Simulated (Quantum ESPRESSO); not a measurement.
# ZrSeS (P3m1) in Quantum ESPRESSO: equation of state

Aim: energy against volume of ZrSeS in PBEsol, for its equilibrium volume and stiffness.

All numbers are computed with Quantum ESPRESSO 7.5; they aren't measurements. Logs are shortened: lines on timing, memory, paths and dates and some standing lists are left out, and cuts for length are marked.

### 1 The structure

It takes space group P3m1 (No. 156, trigonal). The conventional cell has a = 3.750 Å, b = 3.750 Å, c = 6.235 Å, α = 90.00°, β = 90.00°, γ = 120.00°. Zr (site symmetry 3m) is surrounded by 3 S at 2.57 Å and 3 Se at 2.70 Å. Around Se (site symmetry 3m) lie 3 Zr at 2.70 Å. Around S (site symmetry 3m) lie 3 Zr at 2.57 Å.

The cell comes from a database or a generator and needn't be the stable form of this composition.

### 2 Single point, PBEsol, 23.79 Å³/atom

The input, pw.in:

```
&CONTROL
  calculation = 'scf'
  prefix = 'pwscf'
  outdir = './tmp'
  pseudo_dir = './pseudo'
  tprnfor = .true.
  tstress = .true.
  disk_io = 'nowf'
/
&SYSTEM
  ibrav = 0
  nat = 3
  ntyp = 3
  ecutwfc = 45
  ecutrho = 360
  nbnd = 19
  occupations = 'smearing'
  smearing = 'fd'
  degauss = 0.00367493
/
&ELECTRONS
  conv_thr = 6d-10
  electron_maxstep = 120
  mixing_beta = 0.5
/
ATOMIC_SPECIES
Zr    91.2240 zr_pbesol_v1.uspp.F.UPF
Se    78.9710 se_pbesol_v1.uspp.F.UPF
S     32.0600 s_pbesol_v1.4.uspp.F.UPF
CELL_PARAMETERS angstrom
   3.6734712550    0.0000000000    0.0000000000
  -1.8367356275    3.1813194269    0.0000000000
   0.0000000000    0.0000000000    6.1075439383
ATOMIC_POSITIONS crystal
Zr     0.0000000000    0.0000000000    0.0125095500
Se     0.6666666667    0.3333333333    0.7533784300
S      0.3333333333    0.6666666667    0.2341120300
K_POINTS automatic
8 8 5 0 0 0
```

Potentials or basis: GBRV 1.5 PBEsol.

The run is started by

```console
OMP_NUM_THREADS=1 mpirun -n 2 pw.x -nk 2 -in pw.in > pw.out
```

pw.out:

```text
This program is part of the open-source Quantum ESPRESSO suite
     for quantum simulation of materials; please cite
[... 6 lines left out ...]
     using ibrav=0 with symmetry is DISCOURAGED, use correct ibrav instead

     K-points division:     npool     =       2
     Subspace diagonalization in iterative solution of the eigenvalue problem:
     a serial algorithm will be used

     G-vector sticks info
     --------------------
     sticks:   dense  smooth     PW     G-vecs:    dense   smooth      PW
     Sum        1189     595    187                55533    19663    3177

     Using Slab Decomposition

     bravais-lattice index     =            0
     lattice parameter (alat)  =       6.9419  a.u.
     unit-cell volume          =     481.6673 (a.u.)^3
     number of atoms/cell      =            3
     number of atomic types    =            3
     number of electrons       =        24.00
     number of Kohn-Sham states=           19
     kinetic-energy cutoff     =      45.0000  Ry
     charge density cutoff     =     360.0000  Ry
     scf convergence threshold =      6.0E-10
     mixing beta               =       0.5000
     number of iterations used =            8  plain     mixing
     Exchange-correlation= SLA  PW   PSX  PSC
                           (   1   4  10   8   0   0   0)

     celldm(1)=   6.941855  celldm(2)=   0.000000  celldm(3)=   0.000000
     celldm(4)=   0.000000  celldm(5)=   0.000000  celldm(6)=   0.000000

     crystal axes: (cart. coord. in units of alat)
               a(1) = (   1.000000   0.000000   0.000000 )
               a(2) = (  -0.500000   0.866025   0.000000 )
               a(3) = (   0.000000   0.000000   1.662608 )

     reciprocal axes: (cart. coord. in units 2 pi/alat)
               b(1) = (  1.000000  0.577350 -0.000000 )
               b(2) = (  0.000000  1.154701  0.000000 )
               b(3) = (  0.000000 -0.000000  0.601465 )

     PseudoPot. # 1 for Zr read from file:
     zr_pbesol_v1.uspp.F.UPF
     Pseudo is Ultrasoft + core correction, Zval = 12.0
     Generated by new atomic code, or converted to UPF format
     Using radial grid of  887 points,  6 beta functions with:
                l(1) =   0
                l(2) =   0
                l(3) =   1
                l(4) =   1
                l(5) =   2
                l(6) =   2
     Q(r) pseudized with  6 coefficients,  rinner =    1.200   1.200   1.200
                                                       1.200   1.200

     PseudoPot. # 2 for Se read from file:
     se_pbesol_v1.uspp.F.UPF
     Pseudo is Ultrasoft + core correction, Zval =  6.0
     Generated by new atomic code, or converted to UPF format
     Using radial grid of  877 points,  6 beta functions with:
                l(1) =   0
                l(2) =   0
                l(3) =   1
                l(4) =   1
                l(5) =   2
                l(6) =   2
     Q(r) pseudized with  8 coefficients,  rinner =    1.300   1.300   1.300
                                                       1.300   1.300

     PseudoPot. # 3 for S  read from file:
     s_pbesol_v1.4.uspp.F.UPF
     Pseudo is Ultrasoft + core correction, Zval =  6.0
     Generated by new atomic code, or converted to UPF format
     Using radial grid of  907 points,  6 beta functions with:
                l(1) =   0
                l(2) =   0
                l(3) =   1
                l(4) =   1
                l(5) =   2
                l(6) =   2
     Q(r) pseudized with  8 coefficients,  rinner =    1.300   1.300   1.300
                                                       1.300   1.300

     atomic species   valence    mass     pseudopotential
     Zr               12.00    91.22400     Zr( 1.00)
     Se                6.00    78.97100     Se( 1.00)
     S                 6.00    32.06000     S ( 1.00)

      6 Sym. Ops. (no inversion) found

   Cartesian axes

     site n.     atom                  positions (alat units)
         1        Zr     tau(   1) = (   0.0000000   0.0000000   0.0207985  )
         2        Se     tau(   2) = (   0.5000000   0.2886751   1.2525733  )
         3        S      tau(   3) = (  -0.0000000   0.5773503   0.3892366  )

     number of k points=    40  Fermi-Dirac smearing, width (Ry)=  0.0037
                       cart. coord. in units 2pi/alat
        k(    1) = (   0.0000000   0.0000000   0.0000000), wk =   0.0062500
        k(    2) = (   0.0000000   0.0000000   0.1202929), wk =   0.0125000
        k(    3) = (   0.0000000   0.0000000   0.2405858), wk =   0.0125000
        k(    4) = (   0.0000000   0.1443376   0.0000000), wk =   0.0375000
        k(    5) = (   0.0000000   0.1443376   0.1202929), wk =   0.0375000
        k(    6) = (   0.0000000   0.1443376   0.2405858), wk =   0.0375000
[... 32 lines left out ...]
        k(   39) = (  -0.1250000  -0.5051815   0.1202929), wk =   0.0750000
        k(   40) = (  -0.1250000  -0.5051815   0.2405858), wk =   0.0750000

     Dense  grid:    55533 G-vectors     FFT dimensions: (  45,  45,  72)

     Smooth grid:    19663 G-vectors     FFT dimensions: (  30,  30,  50)

     Initial potential from superposition of free atoms

     starting charge      23.9979, renormalised to      24.0000

     negative rho (up, down):  6.055E-02 0.000E+00
     Starting wfcs are   21 randomized atomic wfcs

     Self-consistent Calculation

     iteration #  1     ecut=    45.00 Ry     beta= 0.50
     Davidson diagonalization with overlap
     ethr =  1.00E-02,  avg # of iterations =  4.3

     Threshold (ethr) on eigenvalues was too large:
     Diagonalizing with lowered threshold

     Davidson diagonalization with overlap
     ethr =  5.35E-04,  avg # of iterations =  1.3

     negative rho (up, down):  6.152E-02 0.000E+00
[... 85 lines left out ...]
     iteration # 11     ecut=    45.00 Ry     beta= 0.50
     Davidson diagonalization with overlap
     ethr =  3.39E-12,  avg # of iterations =  2.5

     negative rho (up, down):  6.275E-02 0.000E+00

     End of self-consistent calculation

          k = 0.0000 0.0000 0.0000 (  2467 PWs)   bands (ev):

   -41.6507 -19.7870 -19.6317 -19.6317  -5.8465  -4.4008   2.5715   4.2615
     4.2615   7.1265   7.3907   7.3907   8.5808   8.5808   9.3376  12.2407
    12.2407  12.4717  12.9284
[... 207 lines left out ...]
   -41.6337 -19.8704 -19.7308 -19.6826  -4.8447  -4.4951   2.8690   3.7263
     4.5082   4.9290   5.9702   6.2507   8.1140  10.2187  10.3909  12.4623
    12.8191  13.3659  14.6323

          k =-0.1250-0.3608 0.1203 (  2455 PWs)   bands (ev):

   -41.6357 -19.8271 -19.7386 -19.6912  -4.8752  -4.6045   3.4204   3.8259
     4.2710   4.7939   5.6015   6.1966   8.8444   9.6070  10.4955  11.8725
    12.8209  14.6498  16.1517

          k =-0.1250-0.3608 0.2406 (  2461 PWs)   bands (ev):

   -41.6357 -19.8270 -19.7388 -19.6912  -4.8061  -4.6743   3.2333   3.6868
     4.4887   5.0016   5.6567   6.2343   8.7678   9.5931  10.5251  11.8986
    12.3385  14.6631  15.5864

          k =-0.1250-0.5052 0.1203 (  2446 PWs)   bands (ev):

   -41.6307 -19.8873 -19.7222 -19.7138  -4.7334  -4.4161   2.8162   3.8985
     4.5457   4.8034   5.4307   5.7243   8.6782  10.0889  10.5054  12.1747
    13.1197  14.1164  15.2483

          k =-0.1250-0.5052 0.2406 (  2449 PWs)   bands (ev):

   -41.6307 -19.8873 -19.7223 -19.7138  -4.7775  -4.3631   2.7527   3.7016
     4.5051   4.8846   5.6512   5.9958   8.5046  10.0975  10.4795  12.0911
    13.1849  13.7859  14.6702

     the Fermi energy is     7.6563 ev

!    total energy              =    -166.76575448 Ry
     estimated scf accuracy    <          8.2E-12 Ry
     smearing contrib. (-TS)   =      -0.00000731 Ry
     internal energy E=F+TS    =    -166.76574717 Ry

     The total energy is F=E-TS. E is the sum of the following terms:
     one-electron contribution =     -53.00240736 Ry
     hartree contribution      =      34.89535783 Ry
     xc contribution           =     -55.52655102 Ry
     ewald contribution        =     -93.13214663 Ry

     convergence has been achieved in  11 iterations

     negative rho (up, down):  6.275E-02 0.000E+00

     Forces acting on atoms (cartesian axes, Ry/au):

     atom    1 type  1   force =     0.00000000    0.00000000    0.00474685
     atom    2 type  2   force =     0.00000000   -0.00000000   -0.02524013
     atom    3 type  3   force =     0.00000000   -0.00000000    0.02049328

     Total force =     0.032857     Total SCF correction =     0.000001

     Computing stress (Cartesian axis) and pressure

     negative rho (up, down):  6.275E-02 0.000E+00
          total   stress  (Ry/bohr**3)                   (kbar)     P=       28.60
   0.00017330   0.00000000   0.00000000           25.49        0.00        0.00
   0.00000000   0.00017330   0.00000000            0.00       25.49        0.00
   0.00000000   0.00000000   0.00023668            0.00        0.00       34.82

=------------------------------------------------------------------------------=
   JOB DONE.
=------------------------------------------------------------------------------=
```

Wall time 27 s (2 MPI ranks of Arm Neoverse V2, shared host); peak memory 0.34 GiB.

What came out:

- Free energy: -2268.9637 eV
- Pressure: 2.9 GPa
- Largest force: 0.649 eV/Å
- Band gap on the k mesh: 0.56 eV, indirect (least direct gap 1.19 eV)

Caveat: an odd mesh through Γ misses points on the zone boundary, where band edges often lie; this functional lacks dispersion, which binds the layers, so the pressure and a relaxed spacing across them are unreliable.

### 3 Single point, PBEsol, 24.30 Å³/atom

Changes to pw.in since step 2:

```diff
@@ -30,5 +30,5 @@
 CELL_PARAMETERS angstrom
-   3.6734712550    0.0000000000    0.0000000000
-  -1.8367356275    3.1813194269    0.0000000000
-   0.0000000000    0.0000000000    6.1075439383
+   3.6993416233    0.0000000000    0.0000000000
+  -1.8496708116    3.2037238230    0.0000000000
+   0.0000000000    0.0000000000    6.1505562282
 ATOMIC_POSITIONS crystal
```

Potentials or basis: GBRV 1.5 PBEsol.

The run is started by

```console
OMP_NUM_THREADS=1 mpirun -n 2 pw.x -nk 2 -in pw.in > pw.out
```

It took 27 s on 2 MPI ranks of Arm Neoverse V2, shared host; peak memory 0.34 GiB.

The run converged. Its results:

* Free energy: -2268.9813 eV
* Pressure: 0.9 GPa
* Largest force: 0.385 eV/Å
* Band gap on the k mesh: 0.59 eV, indirect (least direct gap 1.20 eV)

Caveat: an odd mesh through Γ misses points on the zone boundary, where band edges often lie; this functional lacks dispersion, which binds the layers, so the pressure and a relaxed spacing across them are unreliable.

(Continued in part 2 of 2.)
